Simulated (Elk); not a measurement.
Momentum density of LiHg (Pm-3m)

```
CELL_PARAMETERS angstrom
3.28700 0.00000 0.00000
0.00000 3.28700 0.00000
0.00000 0.00000 3.28700
ATOMIC_POSITIONS crystal
Li 0.00000 0.00000 0.00000
Hg 0.50000 0.50000 0.50000
```

Computed, not measured; unless marked otherwise by LDA, all-electron APW+lo in Elk 11.2.3 with local patches, scalar-relativistic. k mesh 8×8×8, Fermi-Dirac smearing of 0.027 eV, RKmax 7.5. Cell and positions are as listed in the database, not relaxed.

The momentum density of the 21 electrons in bands (cores left out) is summed up to 8 bohr⁻¹ and integrated over planes: J(p) = ∬ ρ(p) d²p⊥, in electrons a cell per bohr⁻¹, impulse approximation, no correlation correction.

(1) What are the directional profiles (Cartesian directions)?

(2) How many electrons have |p| along the first direction under 4 bohr⁻¹?

Results:

(1) 

| p (bohr⁻¹) | J[100] | J[110] | J[111] |
| --- | --- | --- | --- |
| 0.00 | 7.634 | 7.451 | 7.480 |
| 0.25 | 7.041 | 7.187 | 7.181 |
| 0.50 | 6.293 | 6.164 | 6.119 |
| 0.75 | 4.703 | 4.752 | 4.771 |
| 1.00 | 4.116 | 4.108 | 4.105 |
| 1.25 | 3.441 | 3.462 | 3.471 |
| 1.50 | 2.831 | 2.776 | 2.790 |
| 1.75 | 2.118 | 2.179 | 2.150 |
| 2.00 | 1.606 | 1.615 | 1.609 |
| 2.25 | 1.168 | 1.148 | 1.172 |
| 2.50 | 0.832 | 0.814 | 0.810 |
| 2.75 | 0.539 | 0.551 | 0.550 |
| 3.00 | 0.371 | 0.372 | 0.371 |
| 3.25 | 0.259 | 0.260 | 0.258 |
| 3.50 | 0.188 | 0.185 | 0.186 |
| 3.75 | 0.140 | 0.141 | 0.141 |
| 4.00 | 0.116 | 0.116 | 0.116 |

(2) Twice the area under J[100] is 19.76 (the cutoff trims the planes, and the coarse grid in p adds an error of a per cent or so) of 21; the rest lies at higher momentum, in the tails that orthogonality to the cores and any tightly bound shells give, or beyond the cutoff.

Keep in mind: no spin-orbit coupling on heavy atoms; this read-out of Elk was held against a second program or published values on a few crystals only; momentum cutoff trims the tails of tight shells; anisotropy of a metal carries mesh noise.

Cost: the Elk run behind this (2 atoms in its input, one SCF iteration) took 39 s (wall time) on one thread of Arm Neoverse V2. The command was `OMP_NUM_THREADS=1 elk`. The host was shared, so the time is rough.
